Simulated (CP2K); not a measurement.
**NbC (Niobocarbide) under changes of volume**

One of the cells (11.158 Å³/atom); the others are scaled copies at fixed shape and fractional positions:

```
Nb C
1.0
     3.16013    0.00000    0.00000
     1.58007    2.73675    0.00000
     1.58007    0.91225    2.58024
Nb C
1 1
Direct
  0.00000 0.00000 0.00000
  0.50000 0.50000 0.50000
```

| Property | Result |
| --- | --- |
| Program | CP2K 2026.2 |
| Functional | LDA |
| Potentials or basis | GTH_POTENTIALS Nb GTH-PADE-q13, C GTH-PADE-q4; TZVP-MOLOPT-PBE-GTH basis |
| Density cutoff | 6123 eV |
| k mesh | 10 × 10 × 10 |
| Occupations | fermi-dirac, width 0.1 eV |
| Spin | no spin polarisation |

```csv
volume (Å³/atom),energy over the lowest point (meV/atom),pressure (GPa)
10.488,?,?
10.711,3.70,6.4
10.934,0.00,-0.7
11.158,5.74,-7.2
11.381,19.95,-12.9
11.604,41.78,-18.1
11.827,70.43,-22.7
```

What does the run at 10.488 Å³/atom give?

Energy over the lowest point 17.95 meV/atom; pressure 14.4 GPa.

Worked out: A Birch-Murnaghan fit of order 3 (a polynomial in V^(-2/3)) to the other rows has its minimum at 10.91 Å³/atom with B0 = V·E''(V) = 335 GPa and B' = 4.2. It gives 17.89 meV/atom at 10.488 Å³/atom, against the run's 17.95, and -dE/dV = 14.2 GPa, against 14.4.

Energies are extrapolated to zero smearing.

Caveats: the basis of atomic orbitals isn't converged, which shifts pressures, moduli and gaps.

Cost: 7 timed runs behind this (LDA single point; inputs of 2 atoms) took 58 to 83 s of wall time each (median 75 s), on one thread of Intel Xeon 6975P-C (Granite Rapids). Launch command: `OMP_NUM_THREADS=1 cp2k.psmp -i nbc_eos.inp -o nbc_eos.out`. The hosts were shared, so the times are rough.
